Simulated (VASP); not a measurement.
Crystal: SrSi3Au.

```xyz
5
Lattice="-2.2138 2.2138 4.9549 2.2138 -2.2138 4.9549 2.2138 2.2138 -4.9549" Properties=species:S:1:pos:R:3 pbc="T T T"
Au    0.0000    0.0000    6.2752
Sr    0.0000    0.0000    9.9005
Si    0.0000    2.2138    2.5352
Si    2.2138    0.0000    2.5352
Si    0.0000    0.0000    3.7512
```

The cell is a database's computed one.

Base run:

```yaml
Program: VASP 6.6.1
Functional: TPSS
Potentials_or_basis: VASP PAW PBE potentials, release 64 (Au, Sr_sv, Si)
Cutoff: 520 eV
k_mesh: 9 × 9 × 9
Occupations: fermi-dirac, width 0.05 eV
Spin: no spin polarisation
```

Its results: pressure -0.2 GPa; largest force 0.051 eV/Å.

The run is repeated on the same cell with these changes: functional from TPSS to MS2. What comes out?

Pressure -1.5 GPa; largest force 0.107 eV/Å.

Caveats: the PAW data sets were made with another functional, which shifts forces and pressure a little.

Wall times with 5 atoms in the input: TPSS band structure, 20 min; MS2 band structure, 24 min. They ran on one MPI rank of Intel Xeon 6975P-C (Granite Rapids). Launch command: `mpirun -np 1 vasp_std > vasp.out`. This isn't a like-for-like benchmark. The hosts were shared with other jobs.
